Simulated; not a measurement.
RhTe: strain energy, fitted

RhTe, P6_3/mmc, a = 4.007 Å, c = 5.604 Å. The structure is a COD entry; whether it is the stable form wasn't checked. The program: PBEsol, PAW, 420 eV, Γ-centred 18×18×10 mesh on 4 atoms, Gaussian smearing 0.10 eV; no spin polarisation. Series: biaxial strain in the a-b plane, c and atoms relaxed; x is the strain in per cent. y is the free energy over the unstrained cell, V0 = 19.479 Å³/atom.

| x (%) | y (meV/atom) |
| --- | --- |
| -6.0 | 86.56 |
| -4.0 | 42.94 |
| -2.0 | 11.65 |
| 0.0 | 0.00 |
| 2.0 | ? |
| 4.0 | 42.95 |
| 6.0 | 93.94 |

Fit y = c2 x² + c3 x³ to the other rows, turn c2 into a modulus, and predict the missing energy.

Least squares on the rows shown. y = 2.5382 x² + 0.015583 x³. In eV per unit strain² c2 is 25.38; M is the biaxial modulus (E = M V0 ε²): 25.38 × 160.2 / (19.479) = 209 GPa. With a term in x⁴ added, the coefficient of x² becomes 2.839, 12 % more, which shows how far this figure hangs on the form. At x = 2.0 the fit asked for gives 10.28 meV/atom. The run gave 10.76 meV/atom, so the fit is 0.48 meV/atom too low, within the rms miss on the fitted rows (1.91 meV/atom).

Cost: 7 runs of about 16 core-minutes in all, on Arm Neoverse V2 (shared hosts).